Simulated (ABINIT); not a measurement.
# HfS (P-6m2) in ABINIT: a series of runs, part 2 of 2

ABINIT 10.8.3 (patched build).

## Step 4: Single point, PBE+U

run.abi reads:

```
# Pseudopotentials
pp_dirpath "./"
pseudos "Hf.GGA_PBE-JTH.xml, S.GGA_PBE-JTH.xml"

# Structure
acell 6.3970933118 6.3970933117 6.4803167811
rprim
     1.0000000000     0.0000000000     0.0000000000
    -0.5000000000     0.8660254038     0.0000000000
     0.0000000000     0.0000000000     1.0000000000
ntypat 2
znucl 72 16
natom 2
typat 1 2
xred
     0.0000000000     0.0000000000     0.0000000000
     0.6666666667     0.3333333333     0.5000000000

# Plane-wave basis
ecut 20.0
pawecutdg 40.0
pawxcdev 0

# k points
kptopt 1
ngkpt 9 9 8
nshiftk 1
shiftk 0.0 0.0 0.0

# Exchange and correlation
ixc 11

# Bands and occupations
nband 13
occopt 3
tsmear 0.05 eV

# DFT+U
usepawu 1
lpawu 2 -1
upawu 0.0 0.0 eV
jpawu 0.0 0.0 eV

# SCF cycle
nstep 100
tolvrs 1.0e-9

# Output
iomode 3
prtwf 0
prtden 0
prteig 0
prtebands 0
enunit 2
```

Potentials or basis: JTH PAW PBE v2.0.

Started as:

```sh
> abinit run.abi > log 2>&1
```

run.abo:

```text
.Version 10.8.3 of ABINIT
 Symmetries : space group P-6 m 2 (#187); Bravais hP (primitive hexag.)
================================================================================
 Values of the parameters that define the memory need of the present run
     intxc =       0    ionmov =       0      iscf =      17    lmnmax =      18
     lnmax =       6     mgfft =      30  mpssoang =       3    mqgrid =    3001
     natom =       2  nloc_mem =       2    nspden =       1   nspinor =       1
    nsppol =       1      nsym =      12    n1xccc =       1    ntypat =       2
    occopt =       3   xclevel =       2
       mpw =         997          nfft =       21870          nkpt =          60
 PAW method is used; the additional fine FFT grid is defined by:
   mgfftf=        40    nfftf =     64000
================================================================================
================================================================================

--------------------------------------------------------------------------------
------------- Echo of variables that govern the present computation ------------
--------------------------------------------------------------------------------
 -outvars: echo values of preprocessed input variables --------
            acell      6.3970933118E+00  6.3970933117E+00  6.4803167811E+00 Bohr
              amu      1.78490000E+02  3.20660000E+01
             ecut      2.00000000E+01 Hartree
           enunit           2
                       outvar_i_n : Printing only first  50 k-points.
              ixc          11
[... 240 lines left out ...]
internal            : -6.04699941241228E+01
'-kT*entropy'       : -3.78805356049661E-05
total_energy_dc     : -6.04700320046584E+01
total_energy_dc_eV  : -1.64547339718559E+03
...

--- !EnergyTermsWithPAWCore
iteration_state     : {dtset: 1, }
comment             : 'Components of total free energy, including PAW core contributions'
Total energy        : -1.54777933438811E+04
Total energy DC     : -1.54777933569176E+04
Total energy (eV)   : -4.21172212915822E+05
Total energy DC (eV): -4.21172213270564E+05
...

 Cartesian components of stress tensor (hartree/bohr^3)
  sigma(1 1)= -5.13843316E-05  sigma(3 2)=  0.00000000E+00
  sigma(2 2)= -5.13843318E-05  sigma(3 1)=  0.00000000E+00
  sigma(3 3)= -7.31630987E-05  sigma(2 1)= -2.95410185E-13

-Cartesian components of stress tensor (GPa)         [Pressure=  1.7254E+00 GPa]
- sigma(1 1)= -1.51177923E+00  sigma(3 2)=  0.00000000E+00
- sigma(2 2)= -1.51177924E+00  sigma(3 1)=  0.00000000E+00
- sigma(3 3)= -2.15253268E+00  sigma(2 1)= -8.69126772E-09

== END DATASET(S) ==============================================================
================================================================================

 -outvars: echo values of variables after computation  --------
            acell      6.3970933118E+00  6.3970933117E+00  6.4803167811E+00 Bohr
           etotal     -6.0470032005E+01
            fcart      8.4183396800E-29  1.4580992041E-28 -0.0000000000E+00
                      -8.4183396800E-29 -1.4580992041E-28 -0.0000000000E+00
            rprim      1.0000000000E+00  0.0000000000E+00  0.0000000000E+00
                      -5.0000000000E-01  8.6602540380E-01  0.0000000000E+00
                       0.0000000000E+00  0.0000000000E+00  1.0000000000E+00
           strten     -5.1384331642E-05 -5.1384331795E-05 -7.3163098663E-05
                       0.0000000000E+00  0.0000000000E+00 -2.9541018547E-13
           xangst      0.0000000000E+00  0.0000000000E+00  0.0000000000E+00
                       1.6925979972E+00  9.7722190929E-01  1.7146179788E+00
             xred      0.0000000000E+00  0.0000000000E+00  0.0000000000E+00
                       6.6666666667E-01  3.3333333333E-01  5.0000000000E-01
 Calculation completed.
```

Run time: 23 s. Hardware: 1 thread of Arm Neoverse V1, shared host; peak memory 0.11 GiB.

What came out:

```yaml
Free_energy: -1645.4734 eV
Pressure: 1.7 GPa
Band_gap_on_the_k_mesh: none (metal or under the smearing width)
Valence_electrons_inside_the_program's_atomic_spheres: Hf 9.55; S 3.68
```

Levels at points of the mesh, in eV from the Fermi level:
```tsv
k point	band 5	band 6	band 7	band 8	band 9	band 10	band 11	band 12	band 13
(0.00, 0.00, 0.00)	-16.38	-4.08	-4.08	-3.89	-3.16	1.50	2.56	2.57	2.92
(0.00, 0.00, 0.50)	-14.80	-8.90	-3.65	-3.65	-0.03	-0.03	2.00	2.00	2.18
```

Eigenvalues of the final occupation matrices:
```
  site  spin  trace               eigenvalues
atom 1     1   0.66  0.10 0.10 0.15 0.15 0.16
```

Caveat: U without spin polarisation on a metal has little footing.

## Step 5: Single point, PBE+U

Edit run.abi of step 4 so:

```diff
@@ -40,3 +40,3 @@
 lpawu 2 -1
-upawu 0.0 0.0 eV
+upawu 2.0 0.0 eV
 jpawu 0.0 0.0 eV
```

Potentials or basis: JTH PAW PBE v2.0.

Started as:

```sh
> abinit run.abi > log 2>&1
```

run.abo:

```text
.Version 10.8.3 of ABINIT
 Symmetries : space group P-6 m 2 (#187); Bravais hP (primitive hexag.)
================================================================================
 Values of the parameters that define the memory need of the present run
     intxc =       0    ionmov =       0      iscf =      17    lmnmax =      18
     lnmax =       6     mgfft =      30  mpssoang =       3    mqgrid =    3001
     natom =       2  nloc_mem =       2    nspden =       1   nspinor =       1
    nsppol =       1      nsym =      12    n1xccc =       1    ntypat =       2
    occopt =       3   xclevel =       2
       mpw =         997          nfft =       21870          nkpt =          60
 PAW method is used; the additional fine FFT grid is defined by:
   mgfftf=        40    nfftf =     64000
================================================================================
================================================================================

--------------------------------------------------------------------------------
------------- Echo of variables that govern the present computation ------------
--------------------------------------------------------------------------------
 -outvars: echo values of preprocessed input variables --------
            acell      6.3970933118E+00  6.3970933117E+00  6.4803167811E+00 Bohr
              amu      1.78490000E+02  3.20660000E+01
             ecut      2.00000000E+01 Hartree
           enunit           2
                       outvar_i_n : Printing only first  50 k-points.
              ixc          11
                       outvar_i_n : Printing only first  50 k-points.
         kptrlatt        9    0    0      0    9    0      0    0    8
          kptrlen      5.18425342E+01
            lpawu           2      -1
            natom           2
            nband          13
            ngfft          27      27      30
          ngfftdg          40      40      40
             nkpt          60
            nstep         100
             nsym          12
           ntypat           2
                       prtocc : prtvol=0, do not print more k-points.
           occopt           3
        pawecutdg      4.00000000E+01 Hartree
         pawxcdev           0
           prtden           0
        prtebands           0
           prteig           0
            prtwf           0
            rprim      1.0000000000E+00  0.0000000000E+00  0.0000000000E+00
                      -5.0000000000E-01  8.6602540380E-01  0.0000000000E+00
[... 185 lines left out ...]
   2.00000    0.00000    0.00000    0.00000    0.00000
 prteigrs : prtvol=0 or 1, do not print more k-points.

 Fermi (or HOMO) energy (eV) =   4.53059   Average Vxc (eV)= -11.85395
 Eigenvalues (   eV  ) for nkpt=  60  k points:
 kpt#   1, nband= 13, wtk=  0.00154, kpt=  0.0000  0.0000  0.0000 (reduced coord)
 -58.71845  -27.42985  -27.17081  -27.17081  -12.09513    0.28620    0.28620    0.38622
   1.24603    5.74730    7.21844    7.28216    7.37736
 prteigrs : prtvol=0 or 1, do not print more k-points.

--- !EnergyTerms
iteration_state     : {dtset: 1, }
comment             : Components of total free energy in Hartree
kinetic             :  9.95110706760236E+00
hartree             :  7.09927836636186E+00
xc                  : -1.27991330821699E+01
Ewald energy        : -5.04323222722907E+01
psp_core            :  7.52902450795355E+00
local_psp           : -3.87680866116184E+00
PAW spherical_terms : -1.79001296200729E+01
internal            : -6.04289836937776E+01
'-kT*entropy'       : -3.73458761944868E-05
total_energy        : -6.04290210396538E+01
total_energy_eV     : -1.64435743197653E+03
...

--- !EnergyTermsDC
iteration_state     : {dtset: 1, }
comment             : '"Double-counting" decomposition of free energy'
band_energy         : -1.12351744878647E+01
Ewald energy        : -5.04323222722907E+01
psp_core            :  7.52902450795355E+00
xc_dc               : -1.20738148549117E+01
PAW spherical_terms :  5.78329275817791E+00
internal            : -6.04289943489357E+01
'-kT*entropy'       : -3.73458761944868E-05
total_energy_dc     : -6.04290316948119E+01
total_energy_dc_eV  : -1.64435772191815E+03
...

--- !EnergyTermsWithPAWCore
iteration_state     : {dtset: 1, }
comment             : 'Components of total free energy, including PAW core contributions'
Total energy        : -1.54777523459526E+04
Total energy DC     : -1.54777523566078E+04
Total energy (eV)   : -4.21171097305355E+05
Total energy DC (eV): -4.21171097595297E+05
...

 Cartesian components of stress tensor (hartree/bohr^3)
  sigma(1 1)= -1.55791786E-04  sigma(3 2)=  0.00000000E+00
  sigma(2 2)= -1.55791786E-04  sigma(3 1)=  0.00000000E+00
  sigma(3 3)= -2.16999989E-04  sigma(2 1)= -2.94468926E-13

-Cartesian components of stress tensor (GPa)         [Pressure=  5.1838E+00 GPa]
- sigma(1 1)= -4.58355258E+00  sigma(3 2)=  0.00000000E+00
- sigma(2 2)= -4.58355258E+00  sigma(3 1)=  0.00000000E+00
- sigma(3 3)= -6.38436010E+00  sigma(2 1)= -8.66357491E-09

== END DATASET(S) ==============================================================
================================================================================

 -outvars: echo values of variables after computation  --------
            acell      6.3970933118E+00  6.3970933117E+00  6.4803167811E+00 Bohr
           etotal     -6.0429031695E+01
            fcart      8.4183396800E-29 -4.8603306804E-29 -0.0000000000E+00
                      -8.4183396800E-29  4.8603306804E-29 -0.0000000000E+00
            rprim      1.0000000000E+00  0.0000000000E+00  0.0000000000E+00
                      -5.0000000000E-01  8.6602540380E-01  0.0000000000E+00
                       0.0000000000E+00  0.0000000000E+00  1.0000000000E+00
           strten     -1.5579178555E-04 -1.5579178570E-04 -2.1699998913E-04
                       0.0000000000E+00  0.0000000000E+00 -2.9446892591E-13
           xangst      0.0000000000E+00  0.0000000000E+00  0.0000000000E+00
                       1.6925979972E+00  9.7722190929E-01  1.7146179788E+00
             xred      0.0000000000E+00  0.0000000000E+00  0.0000000000E+00
                       6.6666666667E-01  3.3333333333E-01  5.0000000000E-01
 Calculation completed.
```

Run time: 23 s. Hardware: 1 thread of Arm Neoverse V1, shared host; peak memory 0.12 GiB.

Results:

```
Free energy                                           : -1644.3577 eV
Pressure                                              : 5.2 GPa
Band gap on the k mesh                                : none (metal or under the smearing width)
Valence electrons inside the program's atomic spheres : Hf 9.50; S 3.70
```

Stress tensor (GPa, compression positive):
```
4.58 0.00 0.00
0.00 4.58 0.00
0.00 0.00 6.38
```

Eigenvalues of the final occupation matrices:
```
  site  spin  trace               eigenvalues
atom 1     1   0.62  0.10 0.10 0.14 0.14 0.15
```

Caveat: U without spin polarisation on a metal has little footing. The run has no spin-orbit coupling, so splittings on Hf are missing.

## Step 6: Summary

| level | U | cutoff (eV) | fine-grid cutoff | double counting (usepawu) | gap on the mesh (eV) | pressure (GPa) |
| --- | --- | --- | --- | --- | --- | --- |
| PW91 | - | 653 | 1251.72 eV | - | none | 1.8 |
| WC | - | 653 | 1251.72 eV | - | none | -3.0 |
| PBE+U | Hf d U = 0 eV | 544 | 1088.46 eV | 1 | none | 1.7 |
| PBE+U | Hf d U = 2 eV | 544 | 1088.46 eV | 1 | none | 5.2 |

Alike in all rows: task single point; potentials or basis JTH PAW PBE v2.0; no spin polarisation; cell as given; k mesh 9 × 9 × 8; smearing fermi-dirac 0.05 eV.

Every run on the cell as given and a fine mesh finds a metal. The pressure there spans -3.0 GPa (WC) to 5.2 GPa (PBE+U); a positive pressure means that this level wants a larger cell, a negative one a smaller.

Caveats: the PAW data sets were made with another functional, which shifts forces and pressure a little (some runs); U without spin polarisation on a metal has little footing (some runs).

Total energies depend on the potentials used, so only differences within one code and one set of settings carry meaning.
